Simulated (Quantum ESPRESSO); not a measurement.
Crystal: HfTc.

```xyz
2
Lattice="3.2700 0.0000 0.0000 0.0000 3.2700 0.0000 0.0000 0.0000 3.2700" Properties=species:S:1:pos:R:3 pbc="T T T"
Hf    0.0000    0.0000    0.0000
Tc    1.6350    1.6350    1.6350
```

- Program: Quantum ESPRESSO 7.5
- Task: single point
- Functional: PBE
- Potentials or basis: SSSP 1.3 efficiency PBE
- Cutoff: 816 eV
- Density cutoff: 3265 eV
- k mesh: 8 × 8 × 8
- Occupations: fermi-dirac, width 0.05 eV
- Spin: no spin polarisation

On this cell: pressure -0.7 GPa; largest force zero by symmetry; band gap on the k mesh none (metal or under the smearing width).

The same run follows on a disturbed copy (atoms moved at random, drawn with an rms of 0.05 Å):

```
CELL_PARAMETERS angstrom
3.27000 0.00000 0.00000
0.00000 3.27000 0.00000
0.00000 0.00000 3.27000
ATOMIC_POSITIONS crystal
Hf 0.99448 0.00564 0.00311
Tc 0.50276 0.50447 0.49722
```

What does the disturbed cell give?

The energy (extrapolated to zero smearing) moves by +2.1 meV/atom; pressure -0.6 GPa; largest force 0.249 eV/Å; band gap on the k mesh none (metal or under the smearing width).

Forces in eV/Å, atoms in the order of the input:
```
Hf   0.202 -0.028 -0.144
Tc  -0.202  0.028  0.144
```

Cost: of two timed runs behind this (PBE single point; inputs of 2 atoms), the shorter needed 14 s of wall time and the longer 1.8 min, on one thread of Arm Neoverse V1. Launch command: `OMP_NUM_THREADS=1 pw.x -in pw.in > pw.out`. The hosts were shared with other jobs.
